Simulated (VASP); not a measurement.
The system is Al2O3.

```
CELL_PARAMETERS angstrom
2.39880 1.38495 4.46271
-2.39880 1.38495 4.46271
0.00000 -2.76990 4.46271
ATOMIC_POSITIONS crystal
Al 0.69320 0.69320 0.69320
Al 0.30680 0.30680 0.30680
Al 0.50000 0.50000 0.50000
Al 0.00000 0.00000 0.00000
O 0.10797 0.39604 0.72036
O 0.27964 0.89203 0.60396
O 0.60396 0.27964 0.89203
O 0.39604 0.72036 0.10797
O 0.72036 0.10797 0.39604
O 0.89203 0.60396 0.27964
```

Measurements of this composition are mostly on another form, of space group No. 167.

| Quantity | Value |
| --- | --- |
| Program | VASP 6.6.1 |
| Task | relaxation of cell and atoms |
| Functional | revPBE |
| Dispersion | D3 |
| Potentials or basis | VASP PAW PBE potentials, release 64 (Al, O) |
| Cutoff | 600 eV |
| k mesh | 5 × 5 × 5 |
| Occupations | fermi-dirac, width 0.05 eV |
| Spin | no spin polarisation |

At the start: pressure 4.6 GPa; volume 8.90 Å³/atom.

How do energy, volume and symmetry change on relaxing?

Over 9 steps the energy falls by 4.1 meV/atom and the volume is 9.03 Å³/atom (+1.5 %); space group R-3 (No. 148, to 0.05 Å).

Step by step:
```
step  energy change (eV)  largest force (eV/Å)  pressure (GPa)  volume (Å³)
   1              0.0000                0.4319            4.59        88.96
   2             -0.0035                0.2890           -5.02        92.28
   3             -0.0373                0.1194           -0.52        90.63
   4             -0.0405                0.0344           -0.20        90.41
   5             -0.0407                0.0349           -0.09        90.34
   6             -0.0409                0.0165            0.01        90.26
   7             -0.0409                0.0165            0.01        90.26
   8             -0.0410                0.0120            0.01        90.25
   9             -0.0410                0.0098            0.01        90.25
```

Final structure:
```yaml
crystal:
  lattice:
    - [2.41265, 1.39294, 4.47581]
    - [-2.41265, 1.39294, 4.47581]
    - [0.00000, -2.78589, 4.47581]
  atoms:
    - { symbol: Al, position: [0.69363, 0.69363, 0.69363] }
    - { symbol: Al, position: [0.30637, 0.30637, 0.30637] }
    - { symbol: Al, position: [0.50000, 0.50000, 0.50000] }
    - { symbol: Al, position: [0.00000, 0.00000, 0.00000] }
    - { symbol: O, position: [0.10677, 0.39726, 0.72358] }
    - { symbol: O, position: [0.27642, 0.89323, 0.60274] }
    - { symbol: O, position: [0.60274, 0.27642, 0.89323] }
    - { symbol: O, position: [0.39726, 0.72358, 0.10677] }
    - { symbol: O, position: [0.72358, 0.10677, 0.39726] }
    - { symbol: O, position: [0.89323, 0.60274, 0.27642] }
```

Caveat: the PAW data sets were made with another functional, which shifts forces and pressure a little.

The revPBE+D3 cell relaxation behind this (10 atoms in its input) took 4.1 min (wall time) on one MPI rank of AMD EPYC 9R45 (Zen 5). Command: `mpirun -np 1 vasp_std > vasp.out`. The host was shared with other jobs.
